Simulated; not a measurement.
## Lu, hcp: geometry optimisation

Method: DFT, r2SCAN, plane waves (500 eV) with PAW, scalar-relativistic. The PAW files were generated under PBE, with cores re-solved for the functional.

k-point mesh 10×10×6, Fermi-Dirac smearing 0.1 eV, no spin polarisation. Cell and atoms relax.

Starting structure:

```
Lu
1.0
     3.50310    0.00000    0.00000
    -1.75155    3.03377    0.00000
     0.00000    0.00000    5.55090
Lu
2
Direct
  0.33333 0.66667 0.25000
  0.66667 0.33333 0.75000
```

**Question.** What cell does the relaxation end in?

**Answer.** P6_3/mmc with a = 3.505 Å, c = 5.470 Å (c/a = 1.561); 29.09 Å³ per atom against 29.50 at the start (-1.4 %).

**Question.** How much energy does the relaxation gain?

**Answer.** 1.6 meV per atom.

Run time: the r2SCAN relaxation behind this (2 atoms in its input) took 70 s (wall time) on one thread (processor not recorded). The program was a development build.
